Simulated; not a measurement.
Nb2O5, 7 atoms in the cell. Symmetry: C2, No. 5, monoclinic system. Conventional cell: a = 6.182 Å, b = 5.253 Å, c = 5.800 Å, α = 90.00°, β = 118.87°, γ = 90.00°. Nb (site symmetry 1) has 5 O at 1.89 to 2.17 Å as nearest neighbours. O (site symmetry 1) is surrounded by 2 Nb at 1.94 to 2.06 Å. O (site symmetry 1) is surrounded by 2 Nb at 1.89 to 2.03 Å. O (site symmetry 2) is surrounded by 4 Nb at 2.17 to 2.40 Å and 2 O at 2.36 Å. The cell comes from a database or a generator and needn't be the stable form of this composition. The cell isn't the ideal one: strained by -1 %.

```yaml
Program: an electronic-structure code
Task: single point
Functional: PBE
Potentials_or_basis: built-in PAW
Cutoff: "420 eV (not typed: the program's choice for these potentials)"
k_mesh: 5 × 5 × 4
Occupations: fermi-dirac, width 0.05 eV
Spin: no spin polarisation
```

Potentials or basis: built-in PAW.

Run with:

```bash
$ dft run input.yaml --threads 4 --pin off --max-ram 11264MiB --backend cpu --events-out ev --progress --plain --runs-dir out
```

Hardware: 4 threads of Arm Neoverse V2 (shared host).

Question: How long does it take, and how much memory?

Answer: Run time: 3 s on 4 threads of Arm Neoverse V2 (shared host), peak memory 0.39 GiB. Counts: scf iterations 9, plane waves 1619, k points 33, bands 35.
